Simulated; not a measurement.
Crystal: BW2.

```
W B
1.0
    -2.78400    2.78400    2.37200
     2.78400   -2.78400    2.37200
     2.78400    2.78400   -2.37200
W B
4 2
Direct
  0.83080 0.66920 0.50000
  0.33080 0.83080 0.16160
  0.16920 0.33080 0.50000
  0.66920 0.16920 0.83840
  0.75000 0.75000 0.00000
  0.25000 0.25000 0.00000
```

Program: an electronic-structure code. Alike in all runs: task band structure; potentials or basis all-electron LAPW, scalar-relativistic; no spin polarisation; cell as given; k mesh 7 × 7 × 7; cutoff (eV) 284; smearing fermi-dirac 0.05 eV; basis error allowed 0.002 eV/atom.

Order these runs on this cell by their pressure, lowest first.
A. level r2SCAN
B. level LDA
C. level PBEsol

B (-9.3 GPa), C (-3.4 GPa), A (0.1 GPa).

Not every run made on this cell is shown here.

Cost: 3 timed runs behind this (inputs of 6 atoms) took 25 to 27 s of wall time each, on 4 threads of Intel Xeon 6975P-C (Granite Rapids). The hosts were shared, so the times are rough. The program was a development build.
